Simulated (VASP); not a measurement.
A calculation with VASP 6.6.1 of GdS (native input, structure from a POSCAR):

Contents of INCAR:

```
SYSTEM = GdS
  ALGO = Normal
  EDIFF = 1E-6
  ENCUT = 520
  GGA = PE
  ISIF = 2
  ISMEAR = 0
  ISPIN = 2
  LASPH = .TRUE.
  LCHARG = .FALSE.
  LMAXMIX = 6
  LORBIT = 11
  LREAL = .FALSE.
  LWAVE = .FALSE.
  MAGMOM = 7 0
  NBANDS = 23
  NELM = 150
  PREC = Accurate
  SIGMA = 0.1
```

File KPOINTS:

```
k-points
0
G
  8 8 8
  0 0 0
```

The input POSCAR:

```
GdS
3.9536
    0.000000000000      0.707101982067      0.707101982067
    0.707101982067      0.000000000000      0.707101982067
    0.707101982067      0.707101982067      0.000000000000
Gd S
1 1
Direct
    0.0000000000      0.0000000000      0.0000000000
    0.5000000000      0.5000000000      0.5000000000
```

Potentials or basis: VASP PAW PBE potentials, release 64 (Gd, S).

Launch:

```sh
$ cat potpaw_PBE.64/Gd/POTCAR potpaw_PBE.64/S/POTCAR > POTCAR
$ mpirun -np 1 vasp_std > vasp.out
```

The cell comes from a database or a generator and needn't be the stable form of this composition.

Question: Write the same calculation in another form: ASE script, structure typed inline.

Answer: As run:

The input run.py:

```python
from ase import Atoms
from ase.calculators.vasp import Vasp
from ase.dft.bandgap import bandgap

atoms = Atoms(
    ['Gd', 'S'],
    cell=[[0.0, 2.7955983963, 2.7955983963], [2.7955983963, 0.0, 2.7955983963], [2.7955983963, 2.7955983963, 0.0]],
    scaled_positions=[[0.0, 0.0, 0.0], [0.5, 0.5, 0.5]],
    pbc=True,
)
atoms.set_initial_magnetic_moments([7.0, 0.0])
calc = Vasp(
    directory='calc',
    xc='pbe',
    pp='PBE',
    setups='materialsproject',
    prec='Accurate',
    encut=520,
    ediff=1e-06,
    ismear=0,
    sigma=0.1,
    lreal=False,
    lasph=True,
    nelm=150,
    algo='Normal',
    isif=2,
    lwave=False,
    lcharg=True,
    ispin=2,
    lorbit=11,
    lmaxmix=6,
    lelf=True,
    lvhar=True,
    kpts=[8, 8, 8],
    gamma=True,
    nbands=23,
)
atoms.calc = calc

print('energy (eV):', atoms.get_potential_energy())
print('free energy (eV):', atoms.get_potential_energy(force_consistent=True))
print('forces (eV/A):')
print(atoms.get_forces())
print('stress (eV/A^3, Voigt):', atoms.get_stress())
print('Fermi level (eV):', calc.get_fermi_level())
print('moment (muB):', atoms.get_magnetic_moment())
print('site moments (muB):', atoms.get_magnetic_moments())
gap, top, bottom = bandgap(calc)
print('band gap (eV):', gap, 'from (spin, k, band)', top, 'to', bottom)
```

Potentials or basis: VASP PAW PBE potentials, release 64 (Gd, S).

Command:

```bash
$ python run.py
```

Both were run:

|  | native input, structure from a POSCAR | ASE script, structure typed inline |
| --- | --- | --- |
| Pressure | 0.8 GPa | 0.8 GPa |
| Band gap on the k mesh | none (metal or under the smearing width) | none (metal or under the smearing width) |
| Net moment | 6.75 μB per cell | 6.75 μB per cell |
| Site moments | Gd +6.62; S -0.03 μB | Gd +6.62; S -0.03 μB |
| Valence electrons inside the program's atomic spheres | Gd 15.27; S 3.77 | Gd 15.27; S 3.77 |

Keys that steer only the numerical path or the files written may differ.

Caveat: spin-orbit coupling is left out, which moves the levels of the heavy elements; a cell with one magnetic atom can't hold antiferromagnetic order, which such compounds often take; without U or exact exchange the f levels are misplaced, which can shift volumes.

Timing: of two timed runs behind this (PBE single point; inputs of 2 atoms), the shorter took 1.7 min of wall time and the longer 1.8 min, on one MPI rank of Intel Xeon Platinum 8559C (Emerald Rapids). The hosts were shared with other jobs.
